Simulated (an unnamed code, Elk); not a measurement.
**Zn L3-edge absorption of ZnNi**

```xyz
2
Lattice="2.8891 0.0000 0.0000 0.0000 2.8891 0.0000 0.0000 0.0000 2.8891" Properties=species:S:1:pos:R:3 pbc="T T T"
Zn    1.4446    1.4446    1.4446
Ni    0.0000    0.0000    0.0000
```

Atom numbers follow the list: Zn1, Ni2.

Structure from Materials Project entry mp-1486 (possibly hypothetical), not relaxed further.

Spin polarisation is left out, and whether a magnetic state lies lower isn't shown here.

Level of theory: Elk 11.2.3 with local patches, DFT, PBE, all-electron APW+lo, Dirac cores, scalar-relativistic bands with second-variational spin-orbit coupling.

Settings: a Γ-centred 11×11×11 k mesh, Fermi–Dirac smearing of 0.272 eV, R·Kmax = 8 on the mean sphere radius, lmax = 10, no spin polarisation; the unnamed code's LAPW agrees with Elk's plain run of this crystal in finding no gap (where the two part, Elk's levels and gaps are left out); second-variational spin–orbit splittings of p shells run somewhat low.

The Zn 2p shell is put among the bands by a local orbital, and Im ε is summed over dipole transitions between independent particles: no core hole and no many-body shifts, Lorentzian width 0.27 eV, then smoothed by a Gaussian of σ = 0.45 eV. The mean is that of the xx, yy and zz components. Energies count from the threshold (the core level to the lowest empty state), 993 eV on the Kohn–Sham scale; measured edges lie higher. Transitions from the deeper spin–orbit partner start 23.5 eV higher and lie outside the range shown. Heights depend on the basis, and the smearing of the occupations adds weight just under the threshold. Peak positions grow less certain, by 1 to 2 eV, past some 12 eV over an onset, and fine ripples come from the finite k mesh.

Task: Where do the distinct peaks (prominence of 5 units or more within the range shown) of the orientation-averaged spectrum lie (height, with the largest as 100)?

Result: 4.6 eV (79), 14.6 eV (100).

Task: Tabulate the spectrum, scaled to 100 at the maximum of the mean.

Result: 
| E − threshold (eV) | mean |
| --- | --- |
| -1.4 | 6 |
| -0.3 | 18 |
| 0.8 | 38 |
| 1.8 | 39 |
| 2.9 | 37 |
| 4.0 | 69 |
| 5.0 | 78 |
| 6.1 | 73 |
| 7.2 | 66 |
| 8.2 | 67 |
| 9.3 | 65 |
| 10.4 | 65 |
| 11.4 | 60 |
| 12.5 | 71 |
| 13.5 | 85 |
| 14.6 | 100 |
| 15.7 | 83 |
| 16.7 | 79 |
| 17.8 | 61 |

Wall time of the runs with 2 atoms in the input: unnamed code, 21 s on one thread of AMD EPYC 7R43 (Zen 3). Each time covers all that its run computed. Some hosts were shared, so the times are rough. The unnamed code was a development build.
